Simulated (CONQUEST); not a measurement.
Crystal: InP.

```
In P
1.0
     4.14435    0.00000    0.00000
     0.00000    4.14435    0.00000
     0.00000    0.00000    5.86100
In P
2 2
Direct
  0.00000 0.00000 0.00000
  0.50000 0.50000 0.50000
  0.00000 0.50000 0.25000
  0.50000 0.00000 0.75000
```

- Program: CONQUEST 1.3
- Task: single point
- Functional: PBE
- Potentials or basis: PseudoDojo NC PBE, DZP, grid cutoff 120 Ha
- k mesh: 7 × 7 × 5
- Occupations: fermi-dirac, width 0.05 eV
- Spin: no spin polarisation

On this cell: pressure 3.9 GPa; largest force zero by symmetry; band gap on the k mesh 0.75 eV.

The same run follows on a disturbed copy (atoms moved at random, drawn with an rms of 0.05 Å):

```
CELL_PARAMETERS angstrom
4.14435 0.00000 0.00000
0.00000 4.14435 0.00000
0.00000 0.00000 5.86100
ATOMIC_POSITIONS crystal
In 0.48776 0.50798 0.49967
In 0.98776 0.00798 0.99967
P 0.01585 0.50480 0.25067
P 0.51585 0.00480 0.75067
```

What changes?

The energy moves by +31.2 meV/atom; pressure 4.2 GPa; largest force 1.098 eV/Å; band gap on the k mesh 0.55 eV.

Forces on the atoms (eV/Å):
```
In   1.066 -0.106  0.241
In   1.066 -0.106  0.241
P   -1.065  0.110 -0.242
P   -1.065  0.110 -0.242
```

Caveats: the box holds several primitive cells, so bands are folded and the points are those of the box's own zone; spin-orbit coupling is left out, which moves the levels of the heavy elements; the basis of atomic orbitals isn't converged, which shifts pressures, moduli and gaps.

Run times: of two timed runs behind this (PBE single point), the shorter needed 44 s of wall time and the longer 45 s, on one thread of AMD EPYC 9R14 (Zen 4). Launch command: `Conquest`. The hosts were shared, so the times are rough.
